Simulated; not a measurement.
# AlP (P6_3mc): equation of state

Aim: energy against volume of AlP in PBE, for its equilibrium volume and stiffness.

All numbers are computed with an electronic-structure code; they aren't measurements. Logs are shortened: lines on timing, memory, paths and dates and some standing lists are left out, and cuts for length are marked.

## (1) Starting point

The structure is hexagonal, space group P6_3mc (No. 186). Conventional cell: a = 3.863 Å, b = 3.863 Å, c = 6.341 Å, α = 90.00°, β = 90.00°, γ = 120.00°. P (site symmetry 3m) has 4 Al at 2.37 to 2.38 Å as nearest neighbours. Al (site symmetry 3m) is surrounded by 4 P at 2.37 to 2.38 Å.

Measurements of this composition are mostly on another form, of space group No. 216.

## (2) Equation of state, PBE

Potentials or basis: all-electron LAPW, scalar-relativistic.

No new run: the results of the series are fitted here.

Results:

```
Equilibrium volume                        : 20.87 Å³/atom
Bulk modulus at fixed shape and positions : 82 GPa
Pressure derivative of the bulk modulus   : 4.2
```

Energy against volume, from the lowest point:
```tsv
volume (Å³/atom)	energy (meV/atom)
19.264	36.58
19.674	19.61
20.084	8.20
20.494	1.83
20.903	0.00
21.313	2.29
21.723	8.26
```

Caveat: the cell was scaled at fixed shape and fractional positions, which overstates the stiffness of a crystal with free parameters, most of all of layers and chains.

Timing: the PBE equation of state behind this (4 atoms in its input) took 83 s of wall time on 2 threads of Arm Neoverse V1. The host was shared, so the time is rough. The program was a development build.
